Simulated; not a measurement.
Band structure of Sr₂CdPt₂

```
Sr Cd Pt
1.0
    -2.27980    2.96755    4.59370
     2.27980   -2.96755    4.59370
     2.27980    2.96755   -4.59370
Sr Cd Pt
2 1 2
Direct
  0.69995 0.19995 0.50000
  0.30005 0.80005 0.50000
  0.00000 0.00000 0.00000
  0.73034 0.50000 0.23034
  0.26966 0.50000 0.76966
```

Atom numbers follow the list: Sr1, Sr2, Cd3, Pt4, Pt5.

The structure is an experimental refinement, used without relaxation.

No spin–orbit coupling, which matters for the heavy atoms here.

The calculation used DFT, PBE, all-electron LAPW, scalar-relativistic.

Sampling and basis: a Γ-centred 6×8×9 k mesh, Fermi–Dirac smearing of 0.08 eV, basis error target 1 meV/atom, no spin polarisation; this mesh doesn't keep the crystal's whole symmetry, which leaves small spurious terms.

Points in fractions of the reciprocal vectors of this cell: Γ (0, 0, 0), X (0.5, 0.5, -0.5), F2 (0.312, 0.688, -0.312), Σ0 (-0.312, 0.312, 0.312), Y0 (0.354, -0.354, 0.354), U0 (0.646, 0.354, -0.354). The path joins them by straight lines in the order Γ–X–F2–Σ0–Γ–Y0–U0–X–Γ; legs that retrace an earlier one aren't tabulated. Energies are in eV from the Fermi level.

(1) Metal or insulator at this level of theory?

(2) Tabulate bands 77 to 83, counted from the lowest band of the run, along the path.

## Answers

(1) No gap opens: metallic or semimetallic.

(2) 
```json
{"k (1/Å)": "0.00", "point": "Γ", "band 77": "-1.53", "band 78": "-1.29", "band 79": "-0.05", "band 80": "0.45", "band 81": "0.60", "band 82": "1.02", "band 83": "1.07"}
{"k (1/Å)": "0.17", "point": "", "band 77": "-1.52", "band 78": "-1.30", "band 79": "-0.48", "band 80": "0.36", "band 81": "0.60", "band 82": "1.04", "band 83": "1.15"}
{"k (1/Å)": "0.34", "point": "", "band 77": "-1.50", "band 78": "-1.30", "band 79": "-1.16", "band 80": "-0.67", "band 81": "1.01", "band 82": "1.11", "band 83": "1.98"}
{"k (1/Å)": "0.51", "point": "", "band 77": "-1.99", "band 78": "-1.48", "band 79": "-1.37", "band 80": "-1.31", "band 81": "1.20", "band 82": "1.49", "band 83": "2.59"}
{"k (1/Å)": "0.68", "point": "X", "band 77": "-2.49", "band 78": "-1.62", "band 79": "-1.48", "band 80": "-1.31", "band 81": "1.24", "band 82": "1.73", "band 83": "2.66"}
{"k (1/Å)": "0.81", "point": "", "band 77": "-2.23", "band 78": "-1.54", "band 79": "-1.48", "band 80": "-1.33", "band 81": "1.13", "band 82": "1.24", "band 83": "2.44"}
{"k (1/Å)": "0.94", "point": "", "band 77": "-1.70", "band 78": "-1.49", "band 79": "-1.38", "band 80": "-1.32", "band 81": "0.17", "band 82": "1.23", "band 83": "2.07"}
{"k (1/Å)": "1.07", "point": "", "band 77": "-1.50", "band 78": "-1.45", "band 79": "-1.30", "band 80": "-1.10", "band 81": "-0.42", "band 82": "1.14", "band 83": "1.73"}
{"k (1/Å)": "1.20", "point": "F2", "band 77": "-1.87", "band 78": "-1.54", "band 79": "-1.50", "band 80": "-0.48", "band 81": "-0.15", "band 82": "0.78", "band 83": "1.50"}
{"k (1/Å)": "1.39", "point": "", "band 77": "-2.04", "band 78": "-1.64", "band 79": "-1.52", "band 80": "0.15", "band 81": "0.28", "band 82": "0.46", "band 83": "1.41"}
{"k (1/Å)": "1.58", "point": "", "band 77": "-1.83", "band 78": "-1.78", "band 79": "-1.54", "band 80": "0.31", "band 81": "0.47", "band 82": "0.85", "band 83": "1.34"}
{"k (1/Å)": "1.78", "point": "", "band 77": "-2.04", "band 78": "-1.64", "band 79": "-1.52", "band 80": "0.15", "band 81": "0.28", "band 82": "0.46", "band 83": "1.41"}
{"k (1/Å)": "1.97", "point": "Σ0", "band 77": "-1.87", "band 78": "-1.54", "band 79": "-1.50", "band 80": "-0.48", "band 81": "-0.15", "band 82": "0.78", "band 83": "1.50"}
{"k (1/Å)": "2.18", "point": "", "band 77": "-1.88", "band 78": "-1.74", "band 79": "-1.52", "band 80": "0.24", "band 81": "0.32", "band 82": "0.56", "band 83": "1.43"}
{"k (1/Å)": "2.40", "point": "", "band 77": "-1.74", "band 78": "-1.53", "band 79": "-1.50", "band 80": "0.50", "band 81": "0.55", "band 82": "0.90", "band 83": "1.55"}
{"k (1/Å)": "2.61", "point": "", "band 77": "-1.53", "band 78": "-1.35", "band 79": "-0.81", "band 80": "0.55", "band 81": "0.79", "band 82": "0.92", "band 83": "1.21"}
{"k (1/Å)": "2.83", "point": "Γ", "band 77": "-1.53", "band 78": "-1.29", "band 79": "-0.05", "band 80": "0.45", "band 81": "0.60", "band 82": "1.02", "band 83": "1.07"}
{"k (1/Å)": "3.01", "point": "", "band 77": "-1.74", "band 78": "-1.70", "band 79": "-0.85", "band 80": "0.59", "band 81": "0.79", "band 82": "1.16", "band 83": "1.64"}
{"k (1/Å)": "3.20", "point": "", "band 77": "-2.39", "band 78": "-2.19", "band 79": "-1.87", "band 80": "0.17", "band 81": "1.33", "band 82": "1.45", "band 83": "2.20"}
{"k (1/Å)": "3.39", "point": "", "band 77": "-2.57", "band 78": "-2.46", "band 79": "-2.29", "band 80": "-0.62", "band 81": "1.83", "band 82": "1.83", "band 83": "1.96"}
{"k (1/Å)": "3.58", "point": "Y0", "band 77": "-2.53", "band 78": "-1.99", "band 79": "-1.94", "band 80": "-1.25", "band 81": "1.37", "band 82": "2.07", "band 83": "2.22"}
{"k (1/Å)": "3.78", "point": "", "band 77": "-2.46", "band 78": "-2.38", "band 79": "-2.16", "band 80": "-0.68", "band 81": "1.27", "band 82": "1.89", "band 83": "2.05"}
{"k (1/Å)": "3.98", "point": "", "band 77": "-2.54", "band 78": "-2.49", "band 79": "-2.30", "band 80": "0.10", "band 81": "0.59", "band 82": "1.73", "band 83": "2.17"}
{"k (1/Å)": "4.19", "point": "", "band 77": "-2.46", "band 78": "-2.38", "band 79": "-2.16", "band 80": "-0.68", "band 81": "1.27", "band 82": "1.89", "band 83": "2.05"}
{"k (1/Å)": "4.39", "point": "U0", "band 77": "-2.53", "band 78": "-1.99", "band 79": "-1.94", "band 80": "-1.25", "band 81": "1.37", "band 82": "2.07", "band 83": "2.22"}
{"k (1/Å)": "4.47", "point": "", "band 77": "-2.55", "band 78": "-1.78", "band 79": "-1.74", "band 80": "-1.39", "band 81": "1.24", "band 82": "2.01", "band 83": "2.38"}
{"k (1/Å)": "4.54", "point": "", "band 77": "-2.55", "band 78": "-1.68", "band 79": "-1.52", "band 80": "-1.46", "band 81": "1.20", "band 82": "1.88", "band 83": "2.53"}
{"k (1/Å)": "4.62", "point": "", "band 77": "-2.52", "band 78": "-1.63", "band 79": "-1.48", "band 80": "-1.36", "band 81": "1.22", "band 82": "1.77", "band 83": "2.63"}
{"k (1/Å)": "4.70", "point": "X", "band 77": "-2.49", "band 78": "-1.62", "band 79": "-1.48", "band 80": "-1.31", "band 81": "1.24", "band 82": "1.73", "band 83": "2.66"}
```

Run time: the run behind this (5 atoms in its input) needed 6.1 min of wall time on 2 threads (processor not recorded). The program was a development build.
